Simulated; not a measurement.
# Where the states of ThCu2P2 lie

Space group P-3m1 (No. 164). a = 4.028 Å, b = 4.028 Å, c = 6.469 Å, α = 90.00°, β = 90.00°, γ = 120.00°
```json
{"atom": "Th", "site": "1a", "symmetry": "-3m.", "x": "0.0000", "y": "0.0000", "z": "0.0000"}
{"atom": "Cu", "site": "2d", "symmetry": "3m.", "x": "0.3333", "y": "0.6667", "z": "0.6370"}
{"atom": "P", "site": "2d", "symmetry": "3m.", "x": "0.3333", "y": "0.6667", "z": "0.2645"}
```

The runs use the primitive cell with vectors (4.028, 0.000, 0.000), (-2.014, 3.488, 0.000), (0.000, 0.000, 6.469) Å, to which the k mesh refers.

The structure is trigonal, space group P-3m1 (No. 164). Conventional cell: a = 4.028 Å, b = 4.028 Å, c = 6.469 Å, α = 90.00°, β = 90.00°, γ = 120.00°. Around Th (site symmetry -3m) lie 6 P at 2.89 Å and 6 Cu at 3.30 Å. Around Cu (site symmetry 3m) lie 4 P at 2.41 Å. P (site symmetry 3m) has 4 Cu at 2.41 Å as nearest neighbours.

The cell is COD entry 8103563, as deposited and not checked against the literature; nothing was relaxed.

Spin–orbit coupling is left out, though it moves levels of the heavy atoms by tenths of an eV or more.

These are results of DFT, PBE, all-electron LAPW, scalar-relativistic, not measurements.

Sampling and basis: a Γ-centred 10×10×6 k mesh, Fermi–Dirac smearing of 0.05 eV, basis error target 0.5 meV/atom, no spin polarisation.

States per eV and cell, averaged over 0.4 eV, from -5.7 to 2.9 eV, with energies (bin centres) from the valence-band top; empty bins are left out. The partial columns, the largest 3 alone, are projections on Löwdin-orthogonalised atomic shells (those that the program's projection atoms carry: the occupied ones and, for some elements, an empty d or f shell; other empty shells have no column), summed over atoms of an element. Weights on diffuse s and p shells depend on that basis and aren't pure angular character.

```csv
E (eV),total,Cu 3d,Th 5f,P 3p
-5.6,2.23,0.27,0.02,1.07
-5.2,4.42,0.80,0.06,2.07
-4.8,2.57,0.63,0.03,1.18
-4.4,3.39,1.52,0.04,1.34
-4.0,7.88,4.42,0.08,2.62
-3.6,8.86,5.22,0.11,2.91
-3.2,10.82,9.69,0.05,0.39
-2.8,14.67,13.07,0.08,0.58
-2.4,6.19,4.75,0.05,0.62
-2.0,4.70,2.51,0.12,1.25
-1.6,4.10,1.78,0.16,1.34
-1.2,3.29,1.28,0.17,1.11
-0.8,5.03,1.67,0.37,2.07
-0.4,1.62,0.45,0.23,0.70
0.0,0.06,0.02,0.01,0.03
0.4,0.30,0.04,0.03,0.05
0.8,2.40,0.22,0.63,0.34
1.2,3.37,0.25,1.07,0.41
1.6,5.67,0.18,2.90,0.42
2.0,7.06,0.10,5.08,0.18
2.4,11.31,0.12,9.57,0.23
2.8,4.99,0.04,4.36,0.13
```

Problem. Which of the resolved shells contributes most in the top eV of the valence band?

Solution. P 3p, with 42 % of all states there; Cu 3d follows with 32 %.

Problem. Where is the centre of the filled Cu 3d states between -14 eV and the top of the filled states?

Solution. -3.01 eV from the valence-band top.

Run time: the run behind this (5 atoms in its input) took 2.1 min of wall time on 2 threads (processor not recorded). The program was a development build.
